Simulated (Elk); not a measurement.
# SnS2 (Berndtite-2T) (P-3m1) in Elk: equation of state

How stiff is SnS2 (Berndtite-2T) in PBEsol, and what volume does it want? The cell is scaled to several volumes.

Program: Elk 11.2.3 (patched build). These are calculated values, not measurements. Logs are shortened: lines on timing, memory, paths and dates and some standing lists are left out, and cuts for length are marked.

## Step 1: Starting point

It takes space group P-3m1 (No. 164, trigonal). The conventional cell has a = 3.639 Å, b = 3.639 Å, c = 5.868 Å, α = 90.00°, β = 90.00°, γ = 120.00°. Sn (site symmetry -3m) has 6 S at 2.56 Å as nearest neighbours. Around S (site symmetry 3m) lie 3 Sn at 2.56 Å.

## Step 2: Equation of state, PBEsol, 21.09 Å³/atom (volume scaled by 0.94)

File elk.in:

```
tasks
  0

xctype
  22

rgkmax
  10.0

gmaxvr
  20.0

lmaxapw
  10

lmaxo
  10

nrmtscf
  1.5

nxlo
  2

lorbcnd
  .true.

nempty
  8

epspot
  1e-06

epsengy
  1e-05

maxscl
  120

stype
  3

swidth
  0.001837466

tforce
  .true.

sppath
  './'

avec
  6.73633288840 0.00000000000 0.00000000000
  -3.36816644420 5.83383540975 0.00000000000
  0.00000000000 0.00000000000 10.86254503683

atoms
  2
  'Sn.in'
  1
  0.0000000000 0.0000000000 0.0000000000   0.000 0.000 0.000
  'S.in'
  2
  0.6666666667 0.3333333333 0.7500000000   0.000 0.000 0.000
  0.3333333333 0.6666666667 0.2500000000   0.000 0.000 0.000

ngridk
  8 8 5
```

File Sn.in:

```
 'Sn'                                       : spsymb
 'tin'                                      : spname
  -50.0000                                  : spzn
   216395.0922                              : spmass
  0.282843E-06    2.4500    49.2770    600    : rminsp, rmt, rmaxsp, nrmt
  17                                        : nstsp
   1   0   1   2.00000  T                   : nsp, lsp, ksp, occsp, spcore
   2   0   1   2.00000  T
   2   1   1   2.00000  T
   2   1   2   4.00000  T
   3   0   1   2.00000  T
   3   1   1   2.00000  T
   3   1   2   4.00000  T
   3   2   2   4.00000  T
   3   2   3   6.00000  T
   4   0   1   2.00000  T
   4   1   1   2.00000  F
   4   1   2   4.00000  F
   4   2   2   4.00000  F
   4   2   3   6.00000  F
   5   0   1   2.00000  F
   5   1   1   1.00000  F
   5   1   2   1.00000  F
   1                                        : apword
    0.1500   0  F                           : apwe0, apwdm, apwve
   0                                        : nlx
   5                                        : nlorb
   0   2                                    : lorbl, lorbord
    0.1500   0  F                           : lorbe0, lorbdm, lorbve
    0.1500   1  F
   1   2                                    : lorbl, lorbord
    0.1500   0  F                           : lorbe0, lorbdm, lorbve
    0.1500   1  F
   2   2                                    : lorbl, lorbord
    0.1500   0  F                           : lorbe0, lorbdm, lorbve
    0.1500   1  F
   1   2                                    : lorbl, lorbord
    0.1500   0  F                           : lorbe0, lorbdm, lorbve
   -3.1993   0  T
   2   2                                    : lorbl, lorbord
    0.1500   0  F                           : lorbe0, lorbdm, lorbve
   -0.9327   0  T
```

File S.in:

```
 'S'                                        : spsymb
 'sulphur'                                  : spname
  -16.0000                                  : spzn
   58450.91931                              : spmass
  0.500000E-06    2.0800    35.5775    400    : rminsp, rmt, rmaxsp, nrmt
   7                                        : nstsp
   1   0   1   2.00000  T                   : nsp, lsp, ksp, occsp, spcore
   2   0   1   2.00000  T
   2   1   1   2.00000  T
   2   1   2   4.00000  T
   3   0   1   2.00000  F
   3   1   1   2.00000  F
   3   1   2   2.00000  F
   1                                        : apword
    0.1500   0  F                           : apwe0, apwdm, apwve
   0                                        : nlx
  4    : nlorb
   0   2                                    : lorbl, lorbord
    0.1500   0  F                           : lorbe0, lorbdm, lorbve
    0.1500   1  F
   1   2                                    : lorbl, lorbord
    0.1500   0  F                           : lorbe0, lorbdm, lorbve
    0.1500   1  F
   0   2                                    : lorbl, lorbord
    0.1500   0  F                           : lorbe0, lorbdm, lorbve
   -0.6346   0  T
   2   2
    0.3000   0  F
    0.3000   1  F
```

Potentials or basis: APW+lo converged.

Run with:

```
> OMP_NUM_THREADS=8 elk
```

INFO.OUT:

```text
┌─────────────────────────┐
│ Elk code version 11.2.3 │
└─────────────────────────┘

All units are atomic (Hartree, Bohr, etc.)

┌─────────────────────────────────────────────────┐
│ Ground-state run starting from atomic densities │
└─────────────────────────────────────────────────┘

Lattice vectors :
   6.736332888       0.000000000       0.000000000
  -3.368166444       5.833835410       0.000000000
   0.000000000       0.000000000       10.86254504

Reciprocal lattice vectors :
  0.9327308212      0.5385123907      -0.000000000
   0.000000000       1.077024781       0.000000000
   0.000000000      -0.000000000      0.5784266289

Unit cell volume      :    426.8834352
Brillouin zone volume :   0.5810724732

Muffin-tin inner radius fraction :   0.1000000000E-01

Nuclei treated as point charges

Species : 1 (Sn)
 parameters loaded from : Sn.in
 name : tin
 nuclear charge    :   -50.00000000
 electronic charge :    50.00000000
 atomic mass :    216395.0922
 muffin-tin radius :    2.450000000
 number of radial points in muffin-tin :    897
 inner part over the whole radius :   0.9983171359E-02
 number on inner part of muffin-tin    :    645
 approximate nuclear radius :   0.8828114845E-04
 number of mesh points to nuclear radius :    337
 atomic positions (lattice), magnetic fields (Cartesian) :
  1 :   0.00000000  0.00000000  0.00000000    0.00000000  0.00000000  0.00000000

Species : 2 (S)
 parameters loaded from : S.in
 name : sulphur
 nuclear charge    :   -16.00000000
 electronic charge :    16.00000000
 atomic mass :    58450.91931
 muffin-tin radius :    2.080000000
 number of radial points in muffin-tin :    597
 inner part over the whole radius :   0.9848459631E-02
 number on inner part of muffin-tin    :    421
 approximate nuclear radius :   0.6195814986E-04
 number of mesh points to nuclear radius :    200
 atomic positions (lattice), magnetic fields (Cartesian) :
  1 :  -0.33333333  0.33333333 -0.25000000    0.00000000  0.00000000  0.00000000
  2 :   0.33333333 -0.33333333  0.25000000    0.00000000  0.00000000  0.00000000

Total number of atoms per unit cell :    3
Total muffin-tin volume :    136.9899812
 ratio of muffin-tin to unit cell volume :   0.3209072312

Spin treatment :
 spin-unpolarised

Number of Bravais lattice symmetries :   24
Number of crystal symmetries         :   12
Crystal has inversion symmetry
Real symmetric eigensolver will be used

k-point grid :      8     8     5
k-point offset :    0.000000000       0.000000000       0.000000000
k-point set is reduced with full crystal symmetry group
Total number of k-points :       40

Muffin-tin radius times maximum |G+k| :    10.00000000
 using average radius
Maximum |G+k| for APW functions       :    4.538577912
Maximum (1/2)|G+k|²                   :    10.29934473
Maximum |G| for potential and density :    20.00000000
Constant for pseudocharge density :   12
 order of it for each species :   19  19
 order of it for pair densities of each species (exact exchange by exxq0 0: 23) :   19  17
Radial integration step length :    1

G-vector grid sizes :     45    45    70
Number of G-vectors :    57753

Maximum angular momentum used for
 APW functions            :   10
 outer part of muffin-tin :   10
 inner part of muffin-tin :    2

Total nuclear charge    :   -82.00000000
Total core charge       :    50.00000000
Total valence charge    :    32.00000000
Total excess charge     :    0.000000000
Total electronic charge :    82.00000000

Effective Wigner radius, rₛ :    1.075149722

Number of empty states         :     24
Total number of valence states :     41
Total number of core states    :     50

Conduction state local-orbitals added automatically
Third-order local-orbitals added for an l without core states : F
Total number of local-orbitals :    448

Exchange-correlation functional :     22     0     0
 PBEsol, Phys. Rev. Lett. 100, 136406 (2008)
 gradient requirement :    1
 generalised gradient approximation (GGA)

Smearing type :    3
[... 16 lines left out ...]

Energies :
 Fermi                       :     0.87803339660592E-01
 sum of occupied eigenvalues :     -4182.4031048502
 electron kinetic            :      7300.8339399564
 core electron kinetic       :      7037.9254185687
 Coulomb                     :     -14062.429210559
 Coulomb potential           :     -11200.047074965
 nuclear-nuclear             :     -635.96440181692
 electron-nuclear            :     -15664.904935787
 Madelung                    :     -8462.4056730766
 xc potential                :     -283.18996984175
 exchange                    :     -208.15662633400
 correlation                 :     -4.5286452504433
 electron entropic           :    -0.57918951780996E-11
 total energy                :     -6974.2805421870

Density of states at Fermi energy :   0.7577038690E-07
 (states/Hartree/unit cell)

Estimated indirect band gap :   0.7738998254E-01
 from k-point 1 to k-point 30
Estimated direct band gap   :   0.9198952474E-01
 at k-point 15

Charges :
 core                        :    50.00000000
 valence                     :    32.00000000
 interstitial                :    5.719037020
 muffin-tins (core leakage)
  species : 1 (Sn)
   atom 1                    :    47.63378960     (  0.1722710047E-03)
  species : 2 (S)
   atom 1                    :    14.32358669     (  0.1561064689E-03)
   atom 2                    :    14.32358669     (  0.1561064689E-03)
 total in muffin-tins        :    76.28096298
 total calculated charge     :    81.99952189
 total charge                :    82.00000000
 error                       :   0.4781109356E-03

┌─────────────────┐
│ Loop number : 2 │
└─────────────────┘

Energies :
 Fermi                       :     0.89191648332936E-01
 sum of occupied eigenvalues :     -4182.3609369499
 electron kinetic            :      7300.3547117740
 core electron kinetic       :      7037.5784501486
 Coulomb                     :     -14062.459963925
 Coulomb potential           :     -11199.979022563
 nuclear-nuclear             :     -635.96440181692
 electron-nuclear            :     -15665.032240874
 Madelung                    :     -8462.4704526436
 xc potential                :     -282.73662616098
 exchange                    :     -208.15708877554
 correlation                 :     -4.5287438589977
 electron entropic           :    -0.61124194058202E-11
 total energy                :     -6974.7910847856

Density of states at Fermi energy :   0.8014709886E-07
 (states/Hartree/unit cell)

Estimated indirect band gap :   0.7696709854E-01
 from k-point 1 to k-point 30
Estimated direct band gap   :   0.9163068431E-01
 at k-point 15

Charges :
 core                        :    50.00000000
 valence                     :    32.00000000
 interstitial                :    5.721018904
 muffin-tins (core leakage)
  species : 1 (Sn)
   atom 1                    :    47.63817735     (  0.1721037764E-03)
  species : 2 (S)
   atom 1                    :    14.32040187     (  0.1561769622E-03)
   atom 2                    :    14.32040187     (  0.1561769622E-03)
 total in muffin-tins        :    76.27898110
 total calculated charge     :    81.99952190
 total charge                :    82.00000000
 error                       :   0.4781012965E-03

RMS change in Kohn-Sham potential (target) :   0.2456454191     (  0.1000000000E-05)
Absolute change in total energy (target)   :   0.5105425986     (  0.1000000000E-04)

[... 14 loops left out; their totals and residuals stand in TOTENERGY.OUT and RMSDVS.OUT ...]

┌──────────────────┐
│ Loop number : 17 │
└──────────────────┘

Energies :
 Fermi                       :     0.22370426115513
 sum of occupied eigenvalues :     -4173.9811189727
 electron kinetic            :      7302.3988835631
 core electron kinetic       :      7037.8105686892
 Coulomb                     :     -14063.238264089
 Coulomb potential           :     -11197.202616397
 nuclear-nuclear             :     -635.96440181692
 electron-nuclear            :     -15669.126052495
 Madelung                    :     -8464.6369558903
 xc potential                :     -279.17738613854
 exchange                    :     -208.15452690715
 correlation                 :     -4.5329269798175
 electron entropic           :    -0.10150029318368E-08
 total energy                :     -6973.5268344137

Density of states at Fermi energy :   0.1787488231E-04
 (states/Hartree/unit cell)

Estimated indirect band gap :   0.5526225793E-01
 from k-point 1 to k-point 30
Estimated direct band gap   :   0.7383334228E-01
 at k-point 15

Charges :
 core                        :    50.00000000
 valence                     :    32.00000000
 interstitial                :    5.815384428
 muffin-tins (core leakage)
  species : 1 (Sn)
   atom 1                    :    47.83932458     (  0.1648257180E-03)
  species : 2 (S)
   atom 1                    :    14.17264550     (  0.1571343663E-03)
   atom 2                    :    14.17264550     (  0.1571343663E-03)
 total in muffin-tins        :    76.18461557
 total calculated charge     :    81.99952558
 total charge                :    82.00000000
 error                       :   0.4744151602E-03

RMS change in Kohn-Sham potential (target) :   0.5752497838E-08 (  0.1000000000E-05)
Absolute change in total energy (target)   :   0.4204005563E-05 (  0.1000000000E-04)

Convergence targets achieved

┌──────────────────┐
│ Loop number : 18 │
└──────────────────┘

Energies :
 Fermi                       :     0.22370426325330
 sum of occupied eigenvalues :     -4173.9811188765
 electron kinetic            :      7302.3988838375
 core electron kinetic       :      7037.8105688082
 Coulomb                     :     -14063.238264223
 Coulomb potential           :     -11197.202616353
 nuclear-nuclear             :     -635.96440181692
 electron-nuclear            :     -15669.126052801
 Madelung                    :     -8464.6369560469
 xc potential                :     -279.17738636142
 exchange                    :     -208.15452691132
 correlation                 :     -4.5329269799928
 electron entropic           :    -0.10150029808087E-08
 total energy                :     -6973.5268342780

Density of states at Fermi energy :   0.1787488321E-04
 (states/Hartree/unit cell)

Estimated indirect band gap :   0.5526225774E-01
 from k-point 1 to k-point 30
Estimated direct band gap   :   0.7383334195E-01
 at k-point 15

Charges :
 core                        :    50.00000000
 valence                     :    32.00000000
 interstitial                :    5.815384427
 muffin-tins (core leakage)
  species : 1 (Sn)
   atom 1                    :    47.83932458     (  0.1648257178E-03)
  species : 2 (S)
   atom 1                    :    14.17264550     (  0.1571343686E-03)
   atom 2                    :    14.17264550     (  0.1571343686E-03)
 total in muffin-tins        :    76.18461557
 total calculated charge     :    81.99952558
 total charge                :    82.00000000
 error                       :   0.4744151644E-03

┌──────────────────────────────┐
│ Self-consistent loop stopped │
└──────────────────────────────┘

Warning : core states of species 1 leak from the muffin-tin :   0.1648257178E-03

Warning : core states of species 2 leak from the muffin-tin :   0.1571343686E-03

Wrote STATE.OUT

Warning : forces can be off the total's slope at a low rgkmax or by a GGA

Forces :
 species :    1 (Sn)
  atom :    1
   Hellmann-Feynman          :    -0.00000000    0.00000000    0.00000000
   IBS                       :     0.00000000   -0.00000000   -0.00000000
   total force               :    -0.00000000   -0.00000000   -0.00000000
   total magnitude           :     0.00000000
 species :    2 (S)
  atom :    1
   Hellmann-Feynman          :    -0.00000000    0.00000000   -0.45147093
   IBS                       :     0.00000000    0.00000000    0.43640613
   total force               :    -0.00000000    0.00000000   -0.01506479
   total magnitude           :     0.01506479
  atom :    2
   Hellmann-Feynman          :     0.00000000    0.00000000    0.45147093
   IBS                       :    -0.00000000    0.00000000   -0.43640613
   total force               :     0.00000000    0.00000000    0.01506479
   total magnitude           :     0.01506479
```

Run time: 2.4 min. Hardware: 8 threads of Intel Xeon at 2.50GHz (Skylake/Cascade Lake), shared host; peak memory 0.89 GiB.

What came out:

| Quantity | Value |
| --- | --- |
| Free energy | -189759.3322 eV |
| Largest force | 0.775 eV/Å |
| Band gap on the k mesh | 1.50 eV, indirect (least direct gap 2.01 eV) |

Caveat: spin-orbit coupling is left out, which moves the levels of the heavy elements; an odd mesh through Γ misses points on the zone boundary, where band edges often lie; this functional lacks dispersion, which binds the layers, so the pressure and a relaxed spacing across them are unreliable; forces at this basis size can be off by some per cent; some core charge leaks from the spheres.

## Step 3: Equation of state, PBEsol, 21.53 Å³/atom (volume scaled by 0.96)

Edit elk.in of step 2 so:

```diff
@@ -52,5 +52,5 @@
 avec
-  6.73633288840 0.00000000000 0.00000000000
-  -3.36816644420 5.83383540975 0.00000000000
-  0.00000000000 0.00000000000 10.86254503683
+  6.78377341548 0.00000000000 0.00000000000
+  -3.39188670774 5.87492011135 0.00000000000
+  0.00000000000 0.00000000000 10.93904435344
```

Sn.in is that of step 2.

S.in is that of step 2.

Potentials or basis: APW+lo converged.

Run with:

```
> OMP_NUM_THREADS=8 elk
```

It took 2.5 min on 8 threads of Intel Xeon at 2.50GHz (Skylake/Cascade Lake), shared host; peak memory 0.89 GiB.

Results (log left out):

| Property | Result |
| --- | --- |
| Free energy | -189759.3838 eV |
| Largest force | 0.530 eV/Å |
| Band gap on the k mesh | 1.46 eV, indirect (least direct gap 1.96 eV) |

Caveat: spin-orbit coupling is left out, which moves the levels of the heavy elements; an odd mesh through Γ misses points on the zone boundary, where band edges often lie; this functional lacks dispersion, which binds the layers, so the pressure and a relaxed spacing across them are unreliable; forces at this basis size can be off by some per cent; some core charge leaks from the spheres.

## Step 4: Equation of state, PBEsol, 21.98 Å³/atom (volume scaled by 0.98)

Edit elk.in of step 3 so:

```diff
@@ -52,5 +52,5 @@
 avec
-  6.78377341548 0.00000000000 0.00000000000
-  -3.39188670774 5.87492011135 0.00000000000
-  0.00000000000 0.00000000000 10.93904435344
+  6.83055953814 0.00000000000 0.00000000000
+  -3.41527976916 5.91543808218 0.00000000000
+  0.00000000000 0.00000000000 11.01448842261
```

Sn.in is that of step 3.

S.in is that of step 3.

Run with:

```
> OMP_NUM_THREADS=8 elk
```

It took 2.4 min on 8 threads of Intel Xeon at 2.50GHz (Skylake/Cascade Lake), shared host; peak memory 0.92 GiB.

It converged, with:

* Free energy: -189759.4174 eV
* Largest force: 0.306 eV/Å
* Band gap on the k mesh: 1.41 eV, indirect (least direct gap 1.91 eV)

Caveat: spin-orbit coupling is left out, which moves the levels of the heavy elements; an odd mesh through Γ misses points on the zone boundary, where band edges often lie; this functional lacks dispersion, which binds the layers, so the pressure and a relaxed spacing across them are unreliable; forces at this basis size can be off by some per cent; some core charge leaks from the spheres.

[end of part 1 of 2]
